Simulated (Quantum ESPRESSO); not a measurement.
A run of Quantum ESPRESSO 7.5:

Contents of pw.in:

```
&CONTROL
  calculation = 'scf'
  prefix = 'pwscf'
  outdir = './tmp'
  pseudo_dir = './pseudo'
  tprnfor = .true.
  tstress = .true.
  disk_io = 'low'
/
&SYSTEM
  ibrav = 0
  celldm(1) = 8
  nat = 10
  ntyp = 2
  ecutwfc = 45
  ecutrho = 360
  nbnd = 38
  occupations = 'smearing'
  smearing = 'fd'
  degauss = 0.00367493
/
&ELECTRONS
  conv_thr = 2d-09
  electron_maxstep = 120
  mixing_beta = 0.5
/
ATOMIC_SPECIES
Te   127.6000 te_lda_v1.uspp.F.UPF
As    74.9216 as_lda_v1.uspp.F.UPF
CELL_PARAMETERS alat
  1.6957103055681  -0.4747818780239   0.0000000000000
  1.6957103055681   0.4747818780239   0.0000000000000
 -0.2081460669140   0.0000000000000   2.3290172748027
ATOMIC_POSITIONS crystal
Te     0.6256000000    0.6256000000    0.9645000000
Te     0.3744000000    0.3744000000    0.0355000000
Te     0.2223000000    0.2223000000    0.6610000000
Te     0.7777000000    0.7777000000    0.3390000000
Te     0.9711000000    0.9711000000    0.7132000000
Te     0.0289000000    0.0289000000    0.2868000000
As     0.3867000000    0.3867000000    0.5594000000
As     0.6133000000    0.6133000000    0.4406000000
As     0.7974000000    0.7974000000    0.8592000000
As     0.2026000000    0.2026000000    0.1408000000
K_POINTS automatic
7 7 3 0 0 0
```

Contents of bands.in:

```
&CONTROL
  calculation = 'bands'
  prefix = 'pwscf'
  outdir = './tmp'
  pseudo_dir = './pseudo'
  disk_io = 'low'
  verbosity = 'high'
/
&SYSTEM
  ibrav = 0
  celldm(1) = 8
  nat = 10
  ntyp = 2
  ecutwfc = 45
  ecutrho = 360
  nbnd = 38
  occupations = 'smearing'
  smearing = 'fd'
  degauss = 0.00367493
/
&ELECTRONS
  conv_thr = 1d-08
  electron_maxstep = 120
  mixing_beta = 0.5
  diago_full_acc = .true.
  startingwfc = 'random'
/
ATOMIC_SPECIES
Te   127.6000 te_lda_v1.uspp.F.UPF
As    74.9216 as_lda_v1.uspp.F.UPF
CELL_PARAMETERS alat
  1.6957103055681  -0.4747818780239   0.0000000000000
  1.6957103055681   0.4747818780239   0.0000000000000
 -0.2081460669140   0.0000000000000   2.3290172748027
ATOMIC_POSITIONS crystal
Te     0.6256000000    0.6256000000    0.9645000000
Te     0.3744000000    0.3744000000    0.0355000000
Te     0.2223000000    0.2223000000    0.6610000000
Te     0.7777000000    0.7777000000    0.3390000000
Te     0.9711000000    0.9711000000    0.7132000000
Te     0.0289000000    0.0289000000    0.2868000000
As     0.3867000000    0.3867000000    0.5594000000
As     0.6133000000    0.6133000000    0.4406000000
As     0.7974000000    0.7974000000    0.8592000000
As     0.2026000000    0.2026000000    0.1408000000
K_POINTS crystal
60
 0.0000000000  0.0000000000  0.0000000000 1
 0.1000000000  0.1000000000 -0.2000000000 1
 0.2000000000  0.2000000000 -0.4000000000 1
 0.3000000000  0.3000000000 -0.6000000000 1
 0.4000000000  0.4000000000 -0.8000000000 1
 0.5000000000  0.5000000000 -1.0000000000 1
 0.3545032958  0.3545032958 -1.1283490498 1
 0.2090065917  0.2090065917 -1.2566980995 1
 0.0635098875  0.0635098875 -1.3850471493 1
 0.1508079100  0.1508079100 -1.2080377194 1
 0.2381059325  0.2381059325 -1.0310282896 1
 0.3254039550  0.3254039550 -0.8540188597 1
 0.4127019775  0.4127019775 -0.6770094299 1
 0.5000000000  0.5000000000 -0.5000000000 1
 0.5465590783  0.4534409217 -0.5000000000 1
 0.5931181566  0.4068818434 -0.5000000000 1
 0.6396772349  0.3603227651 -0.5000000000 1
 0.6862363132  0.3137636868 -0.5000000000 1
 0.7327953914  0.2672046086 -0.5000000000 1
 0.2672046086 -0.2672046086  0.5000000000 1
 0.2226705071 -0.2226705071  0.5000000000 1
 0.1781364057 -0.1781364057  0.5000000000 1
 0.1336023043 -0.1336023043  0.5000000000 1
 0.0890682029 -0.0890682029  0.5000000000 1
 0.0445341014 -0.0445341014  0.5000000000 1
 0.0000000000  0.0000000000  0.5000000000 1
 0.1560816854  0.1560816854  0.4808411915 1
 0.3121633708  0.3121633708  0.4616823831 1
 0.4682450562  0.4682450562  0.4425235746 1
 0.6243267416  0.6243267416  0.4233647662 1
 0.7804084271  0.7804084271  0.4042059577 1
 0.9364901125  0.9364901125  0.3850471493 1
 0.5000000000  0.5000000000 -1.0000000000 1
 0.5484472609  0.4515527391 -1.0000000000 1
 0.5968945218  0.4031054782 -1.0000000000 1
 0.6453417827  0.3546582173 -1.0000000000 1
 0.6937890436  0.3062109564 -1.0000000000 1
 0.3062109564 -0.3062109564  0.0000000000 1
 0.2624665341 -0.2624665341  0.0000000000 1
 0.2187221117 -0.2187221117  0.0000000000 1
 0.1749776894 -0.1749776894  0.0000000000 1
 0.1312332670 -0.1312332670  0.0000000000 1
 0.0874888447 -0.0874888447  0.0000000000 1
 0.0437444223 -0.0437444223  0.0000000000 1
 0.0000000000  0.0000000000  0.0000000000 1
 0.0714285714  0.0000000000 -0.0714285714 1
 0.1428571429  0.0000000000 -0.1428571429 1
 0.2142857143  0.0000000000 -0.2142857143 1
 0.2857142857  0.0000000000 -0.2857142857 1
 0.3571428571  0.0000000000 -0.3571428571 1
 0.4285714286  0.0000000000 -0.4285714286 1
 0.5000000000  0.0000000000 -0.5000000000 1
 0.5000000000  0.0000000000  0.0000000000 1
 0.4285714286  0.0000000000  0.0000000000 1
 0.3571428571  0.0000000000  0.0000000000 1
 0.2857142857  0.0000000000  0.0000000000 1
 0.2142857143  0.0000000000  0.0000000000 1
 0.1428571429  0.0000000000  0.0000000000 1
 0.0714285714  0.0000000000  0.0000000000 1
 0.0000000000  0.0000000000  0.0000000000 1
```

Potentials or basis: GBRV 1.5 LDA.

Command:

```console
$ OMP_NUM_THREADS=1 mpirun -n 2 pw.x -nk 2 -in pw.in > pw.out
$ OMP_NUM_THREADS=1 mpirun -n 2 pw.x -nk 2 -in bands.in > bands.out
```

Hardware: 2 MPI ranks on Intel(R) Xeon(R) Platinum 8259CL CPU @ 2.50GHz (Skylake/Cascade Lake) (shared host).

Q: Estimate the wall time of this run.

A: Wall time 19 min on 2 MPI ranks on Intel(R) Xeon(R) Platinum 8259CL CPU @ 2.50GHz (Skylake/Cascade Lake) (shared host), peak memory 1.3 GiB a rank. Counts: scf iterations 11, k pools 2, bands 38, k points 44, g dense 221405.
